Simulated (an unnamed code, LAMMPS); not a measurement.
# Amorphous Al2O3 at 2.75 g/cm^3 (90 atoms): where an added charge goes

Aim: add and remove one electron in amorphous Al2O3 at 2.75 g/cm^3 (90 atoms), with atoms held and relaxed, and read trapping energy and localisation.

Calculated with the unnamed code; Kohn-Sham DFT, PBE, PAW (set soft_2), plane waves.

### Step 1. The structure

The cell holds 90 atoms: 36 Al and 54 O. Cell: a = 10.355 Å, b = 10.355 Å, c = 10.355 Å, α = 90.0°, β = 90.0°, γ = 90.0°. 90 atoms (36 Al, 54 O) placed at random at 2.75 g/cm³, melted at 5000 K for 10 ps at fixed volume with the Morse and Coulomb pair potential with partial charges (Pedone, Malavasi, Menziani, Cormack and Segre, J. Phys. Chem. B 110, 11780 (2006)). Quenched from 5000 K to 300 K at 50 K/ps and fixed volume, held 5 ps, then minimised at fixed cell.

Limits known from the start: The quench rate of 50 K/ps far exceeds what a furnace or splat quench reaches, so expect more defects and frozen-in strain than in a real sample. The network of bonds at the start is that of the classical potential that made the cell, and needn't be the one that DFT or experiment would give. The Brillouin zone is sampled at Γ only, in a cell whose shortest periodic width is 10 Å.

### Step 2. Single point at the start

The forces at the start show how far the geometry lies from a minimum of this functional.

Contents of input.yaml:

```yaml
crystal:
  lattice:
    - [10.3547, 0.0, 0.0]
    - [0.0, 10.3547, 0.0]
    - [0.0, 0.0, 10.3547]
  atoms:
    - { symbol: Al, position: [0.9554, 0.79904, 0.23245] }
    - { symbol: Al, position: [0.36624, 0.18131, 0.21014] }
    - { symbol: Al, position: [0.60658, 0.09605, 0.32762] }
    - { symbol: Al, position: [0.65446, 0.15598, 0.62765] }
    - { symbol: Al, position: [0.5215, 0.82738, 0.38591] }
    - { symbol: Al, position: [0.24239, 0.15804, 0.78837] }
    - { symbol: Al, position: [0.23018, 0.74784, 0.7227] }
    - { symbol: Al, position: [0.34993, 0.38184, 0.989] }
    - { symbol: Al, position: [0.1271, 0.08154, 0.35224] }
    - { symbol: Al, position: [0.05942, 0.26975, 0.9832] }
    - { symbol: Al, position: [0.66497, 0.86054, 0.12815] }
    - { symbol: Al, position: [0.80199, 0.72024, 0.44362] }
    - { symbol: Al, position: [0.22744, 0.79384, 0.4046] }
    - { symbol: Al, position: [0.60011, 0.52645, 0.37135] }
    - { symbol: Al, position: [0.85654, 0.01393, 0.45786] }
    - { symbol: Al, position: [0.34029, 0.06914, 0.49573] }
    - { symbol: Al, position: [0.32326, 0.53853, 0.53204] }
    - { symbol: Al, position: [0.89512, 0.02463, 0.01465] }
    - { symbol: Al, position: [0.75784, 0.66261, 0.74892] }
    - { symbol: Al, position: [0.46701, 0.94051, 0.68666] }
    - { symbol: Al, position: [0.00564, 0.48492, 0.36465] }
    - { symbol: Al, position: [0.44938, 0.63923, 0.81206] }
    - { symbol: Al, position: [0.93736, 0.88172, 0.74195] }
    - { symbol: Al, position: [0.87187, 0.67319, 0.00103] }
    - { symbol: Al, position: [0.93604, 0.15446, 0.7326] }
    - { symbol: Al, position: [0.17358, 0.58144, 0.99988] }
    - { symbol: Al, position: [0.17066, 0.99376, 0.06966] }
    - { symbol: Al, position: [0.59966, 0.56838, 0.05052] }
    - { symbol: Al, position: [0.37049, 0.75776, 0.13821] }
    - { symbol: Al, position: [0.41652, 0.36408, 0.6938] }
    - { symbol: Al, position: [0.79127, 0.39404, 0.88427] }
    - { symbol: Al, position: [0.64738, 0.16167, 0.05964] }
    - { symbol: Al, position: [0.88562, 0.22275, 0.23773] }
    - { symbol: Al, position: [0.81896, 0.4007, 0.58866] }
    - { symbol: Al, position: [0.31365, 0.48852, 0.26139] }
    - { symbol: Al, position: [0.12879, 0.30687, 0.56014] }
    - { symbol: O, position: [0.10412, 0.78763, 0.29823] }
    - { symbol: O, position: [0.92046, 0.03109, 0.8512] }
    - { symbol: O, position: [0.48912, 0.14171, 0.10519] }
    - { symbol: O, position: [0.17657, 0.49728, 0.35884] }
    - { symbol: O, position: [0.43424, 0.53533, 0.67739] }
    - { symbol: O, position: [0.46724, 0.92164, 0.51416] }
    - { symbol: O, position: [0.691, 0.27827, 0.95274] }
    - { symbol: O, position: [0.90928, 0.62114, 0.36562] }
    - { symbol: O, position: [0.37725, 0.77754, 0.31106] }
    - { symbol: O, position: [0.60466, 0.02414, 0.71524] }
    - { symbol: O, position: [0.28366, 0.87522, 0.06451] }
    - { symbol: O, position: [0.00922, 0.93298, 0.09959] }
    - { symbol: O, position: [0.63217, 0.70137, 0.40674] }
    - { symbol: O, position: [0.26559, 0.39257, 0.60135] }
    - { symbol: O, position: [0.80519, 0.23793, 0.65749] }
    - { symbol: O, position: [0.33429, 0.07047, 0.67225] }
    - { symbol: O, position: [0.09536, 0.83457, 0.7345] }
    - { symbol: O, position: [0.19513, 0.19885, 0.45057] }
    - { symbol: O, position: [0.95983, 0.10712, 0.35287] }
    - { symbol: O, position: [0.17264, 0.40207, 0.99328] }
    - { symbol: O, position: [0.21904, 0.96132, 0.43771] }
    - { symbol: O, position: [0.59826, 0.93145, 0.27124] }
    - { symbol: O, position: [0.81171, 0.73739, 0.60817] }
    - { symbol: O, position: [0.38939, 0.80623, 0.74862] }
    - { symbol: O, position: [0.25027, 0.63054, 0.85322] }
    - { symbol: O, position: [0.4244, 0.5122, 0.3984] }
    - { symbol: O, position: [0.94945, 0.17648, 0.08481] }
    - { symbol: O, position: [0.34713, 0.34599, 0.16911] }
    - { symbol: O, position: [0.02566, 0.63512, 0.03743] }
    - { symbol: O, position: [0.24978, 0.69226, 0.54825] }
    - { symbol: O, position: [0.79271, 0.49117, 0.73357] }
    - { symbol: O, position: [0.0992, 0.20178, 0.69782] }
    - { symbol: O, position: [0.44055, 0.13403, 0.36127] }
    - { symbol: O, position: [0.91681, 0.0041, 0.61131] }
    - { symbol: O, position: [0.98529, 0.39567, 0.52851] }
    - { symbol: O, position: [0.85505, 0.8702, 0.36962] }
    - { symbol: O, position: [0.54063, 0.74448, 0.0875] }
    - { symbol: O, position: [0.60918, 0.67909, 0.81433] }
    - { symbol: O, position: [0.16964, 0.12502, 0.94363] }
    - { symbol: O, position: [0.95374, 0.36564, 0.26429] }
    - { symbol: O, position: [0.81021, 0.76748, 0.13022] }
    - { symbol: O, position: [0.9414, 0.31317, 0.87344] }
    - { symbol: O, position: [0.7619, 0.54093, 0.98417] }
    - { symbol: O, position: [0.34812, 0.29316, 0.83678] }
    - { symbol: O, position: [0.70091, 0.08866, 0.46802] }
    - { symbol: O, position: [0.72931, 0.00321, 0.04912] }
    - { symbol: O, position: [0.71097, 0.45058, 0.47207] }
    - { symbol: O, position: [0.86291, 0.75813, 0.85331] }
    - { symbol: O, position: [0.46728, 0.50465, 0.95452] }
    - { symbol: O, position: [0.21423, 0.09684, 0.20545] }
    - { symbol: O, position: [0.53185, 0.26933, 0.62993] }
    - { symbol: O, position: [0.71729, 0.18492, 0.227] }
    - { symbol: O, position: [0.59717, 0.51487, 0.20554] }
    - { symbol: O, position: [0.29379, 0.60248, 0.12938] }
kpoints:
  mp_grid: { grid: [1, 1, 1] }
hamiltonian:
  xc: pbe
scf:
  occupations: { method: fixed }
output:
  forces: true
```

Run with:

```console
$ dft run input.yaml --threads 4 --pin off --max-ram 8192MiB --backend cpu --events-out ev --progress --plain --runs-dir out
```

Numbers of over 12 decimals in the logs are rounded to 6 here.

The log of the run:

```text
[...]
Pseudopotentials: kind: paw
Pseudopotential: Al, paw, valence charge 3, recommended cutoff 420 eV (normal), Al.paw
Pseudopotential: O, paw, valence charge 6, recommended cutoff 420 eV (normal), O.paw
[... 5 lines on functional and potentials left out ...]
Crystal: 90 atoms, lattice volume = 1110.229 Å³
Basis set: ecut = 420 eV, 21823 PW (Γ), exchange–correlation on 144×144×144 points (8 copies of the dense FFT grid, shifted against one another)
Bands: 306, of which v1, the nominal top of the filled ones, is band 216 counted from 1 (215 counted from 0)
Symmetry: 1 space group operations
Space group: P1 (ITA 1), of the structure as read, at distance tolerance 1.0e-4 Å
k-points: 1
[... 5 lines on functional and potentials left out ...]
Initial density: superposition of atomic densities (neutral atoms: chi_scale 0, normalization atom), corrected by the library's trained network
Initial wavefunctions: pseudopotential atomic-orbital guess
[...]
SCF iter   1: F=—  HF=-50112.947056 eV  |F-HF|=—  |Δ(HF+E_count)|=         —  Δρ=2.18e-3  dr2=7.31e-2  ethr=1.77e-3  ⟨swp⟩=5.0  Hψ=992  notcnv=0  defer=85
preconditioner: auto → Resta (q_TF=auto, 2.331 Å⁻¹)  ε∞=3.3  [insulator: Δε(μ)=3.219 eV  Ē_g=15.282 eV  n_scr=250 (ndim 8)  ℏωp=23.2 eV  f_vac=0.068  ε∞_Penn≈3.3]
SCF iter   2: F=—  HF=-50112.943560 eV  |F-HF|=—  |Δ(HF+E_count)|=   3.50e-3  Δρ=1.23e-3  dr2=1.68e-2  ethr=1.69e-5  ⟨swp⟩=3.0  Hψ=485  notcnv=0  defer=88
SCF iter   3: F=—  HF=-50112.945537 eV  |F-HF|=—  |Δ(HF+E_count)|=   1.98e-3  Δρ=5.15e-4  dr2=5.08e-3  ethr=3.89e-6  ⟨swp⟩=2.0  Hψ=393  notcnv=0  defer=62
automatic band count: iteration 3 solves 280 bands in place of 306: the levels show a gap, and the empty bands left out lie too high to hold charge; the band table lists the bands solved (type scf.n_extra_bands for more)
SCF iter   4: F=—  HF=-50112.946171 eV  |F-HF|=—  |Δ(HF+E_count)|=   6.35e-4  Δρ=1.45e-4  dr2=2.40e-4  ethr=1.18e-6  ⟨swp⟩=2.0  Hψ=385  notcnv=0  defer=62
SCF iter   5: F=—  HF=-50112.946261 eV  |F-HF|=—  |Δ(HF+E_count)|=   8.99e-5  Δρ=1.04e-4  dr2=9.42e-5  ethr=5.56e-8  ⟨swp⟩=2.0  Hψ=434  notcnv=0  defer=61
SCF iter   6: F=—  HF=-50112.947147 eV  |F-HF|=—  |Δ(HF+E_count)|=   8.86e-4  Δρ=2.60e-5  dr2=7.16e-6  ethr=2.18e-8  ⟨swp⟩=2.0  Hψ=490  notcnv=0  defer=57
SCF iter   7: F=—  HF=-50112.947151 eV  |F-HF|=—  |Δ(HF+E_count)|=   3.69e-6  Δρ=9.16e-6  dr2=8.60e-7  ethr=1.66e-9  ⟨swp⟩=2.0  Hψ=400  notcnv=0  defer=57
SCF iter   8: F=—  HF=-50112.947151 eV  |F-HF|=—  |Δ(HF+E_count)|=   6.34e-7  Δρ=5.63e-6  dr2=2.86e-7  ethr=1.99e-10  ⟨swp⟩=2.0  Hψ=439  notcnv=0  defer=57
SCF iter   9: F=-50112.947151 eV  HF=-50112.947151 eV  |F-HF|=1.48e-8  |Δ(HF+E_count)|=   2.83e-8  Δρ=1.20e-6  dr2=1.62e-8  ethr=2.31e-11  ⟨swp⟩=4.0  Hψ=874  notcnv=0
SCF 1 converged in 9 iterations: F = -50112.947151 eV  dr2 = 1.62e-8
[...]
SCF converged after 9 iterations
Free energy (F): -50112.947151 eV
Harris-Foulkes:  -50112.947151 eV  (|F-HF|=1.48e-8)
Internal energy: -50112.947151 eV  (E = F + TS)
E sigma→0 (E₀):  -50112.947151 eV
Fermi energy:    4.148353 eV
--- Per-component energies (eV) ---
[...]
Σ components = -50112.947151   (vs F -50112.947151, Δ=0.00e0)
--- Forces (eV/Å), atoms counted from 1 ---
  atom   1  Al    -0.19733288     0.21597780     0.30959059
  atom   2  Al     0.32055038    -0.27245430     0.17237946
  atom   3  Al    -0.01499644     0.11738751    -0.48318032
  atom   4  Al    -0.63246741    -0.14992711     0.06604153
[...]
atom  90  O     -0.13721740    -0.21049700    -0.16929416
  max |Σ_I F_I| component: 1.85e-4 eV/Å
```

It took 7.5 s on 4 threads of Arm Neoverse V1, shared host; peak memory 1.1 GiB; 28 s of CPU time.

In the SCF lines HF is the Harris–Foulkes energy and dr2 the Hartree energy of the density residual, in eV; the loop may stop once dr2 is under the threshold and the program's other checks hold. Hψ counts applications of the Hamiltonian.

The r.m.s. force at the start is 0.35 eV/Å.

### Step 3. Relaxation

The atoms are relaxed in the fixed cell, aiming at the force tolerance of the input.

Contents of input.yaml:

```yaml
crystal:
  lattice:
    - [10.3547, 0.0, 0.0]
    - [0.0, 10.3547, 0.0]
    - [0.0, 0.0, 10.3547]
  atoms:
    [... the 90 atom lines of step 2 ...]
kpoints:
  mp_grid: { grid: [1, 1, 1] }
hamiltonian:
  xc: pbe
scf:
  occupations: { method: fixed }
output:
  forces: true
relax:
  f_tol: 0.05
  max_steps: 120
```

The log of the run:

```text
[...]
Crystal: 90 atoms, lattice volume = 1110.229 Å³
Basis set: ecut = 420 eV, 21823 PW (Γ), exchange–correlation on 144×144×144 points (8 copies of the dense FFT grid, shifted against one another)
Bands: 306, of which v1, the nominal top of the filled ones, is band 216 counted from 1 (215 counted from 0)
Symmetry: 1 space group operations
[...]
k-points: 1
[...]
SCF iter   1: F=—  HF=-50112.947056 eV  |F-HF|=—  |Δ(HF+E_count)|=         —  Δρ=2.18e-3  dr2=7.31e-2  ethr=1.77e-3  ⟨swp⟩=5.0  Hψ=992  notcnv=0  defer=85
[...]
SCF iter   6: F=-50112.947149 eV  HF=-50112.947147 eV  |F-HF|=1.60e-6  |Δ(HF+E_count)|=   3.57e-6  Δρ=2.49e-5  dr2=6.83e-6  ethr=1.45e-8  ⟨swp⟩=4.0  Hψ=816  notcnv=0
SCF 1 converged in 6 iterations: F = -50112.947149 eV  dr2 = 6.83e-6
[...]
relax step   1: F+E_penalty+E_count = -50112.94714865 eV  Δ(F+E_penalty+E_count) = +0.000e0 eV  max|allowed force component| = 1.563e0 eV/Å  Δτ_max = 0.0000 Å  (6 SCF iters, dr2 threshold 6.25e-5 eV, accepted)
[...]
relax step   2: F+E_penalty+E_count = -50113.65477271 eV  Δ(F+E_penalty+E_count) = -7.076e-1 eV  max|allowed force component| = 6.962e-1 eV/Å  Δτ_max = 0.0756 Å  (5 SCF iters, dr2 threshold 1.00e-4 eV, accepted)
[...]
relax step   3: F+E_penalty+E_count = -50114.24953026 eV  Δ(F+E_penalty+E_count) = -5.948e-1 eV  max|allowed force component| = 3.479e-1 eV/Å  Δτ_max = 0.1162 Å  (6 SCF iters, dr2 threshold 3.03e-5 eV, accepted)
[...]
relax step   4: F+E_penalty+E_count = -50114.48866128 eV  Δ(F+E_penalty+E_count) = -2.391e-1 eV  max|allowed force component| = 1.243e-1 eV/Å  Δτ_max = 0.2000 Å  (7 SCF iters, dr2 threshold 2.40e-5 eV, accepted)
[...]
relax step   5: F+E_penalty+E_count = -50114.50592900 eV  Δ(F+E_penalty+E_count) = -1.727e-2 eV  max|allowed force component| = 3.086e-2 eV/Å  Δτ_max = 0.0701 Å  (9 SCF iters, accepted)
SCF converged after 9 iterations
Free energy (F): -50114.505929 eV
[...]
Internal energy: -50114.505929 eV  (E = F + TS)
E sigma→0 (E₀):  -50114.505929 eV
Fermi energy:    3.974821 eV
[...]
Σ components = -50114.505929   (vs F -50114.505929, Δ=0.00e0)
--- Forces (eV/Å), atoms counted from 1 ---
  atom   1  Al    -0.00750932    -0.02155344    -0.00163044
  atom   2  Al    -0.00724813     0.00818439     0.00414881
  atom   3  Al     0.00410614     0.00512245    -0.00079238
  atom   4  Al     0.00997865     0.00245964    -0.00740546
[...]
atom  90  O     -0.00843674     0.00451957    -0.00159439
  max |Σ_I F_I| component: 1.56e-4 eV/Å
--- Relaxed structure (5 steps of the walk, 5 accepted, 0 SCFs on fresh bases) ---
  F+E_penalty+E_count = -50114.50592900 eV   max|allowed force component| = 3.086e-2 eV/Å
  atoms:
    - { symbol: Al, position: [0.958383, 0.788688, 0.240479] }
    - { symbol: Al, position: [0.367515, 0.178458, 0.208869] }
    - { symbol: Al, position: [0.608042, 0.102169, 0.323821] }
    - { symbol: Al, position: [0.647782, 0.149491, 0.630223] }
[...]
- { symbol: O, position: [0.294204, 0.605114, 0.129322] }
```

Elapsed: 29 s, on 4 threads; peak memory 1.1 GiB.

The relaxation converged after 5 steps, 1.56 eV below its start, with a largest force component of 0.031 eV/Å.

(Part 1 of 4 ends here.)

[Logs are printed without paths, hosts, clocks, repeated set-up lines and the standing remarks that a program may print on its own settings, such as how far it seeks lower states.]

[Hosts, paths, dates, database ids (printed as entryN), source tags and the programs' standing remarks are cut or masked in the printed files.]
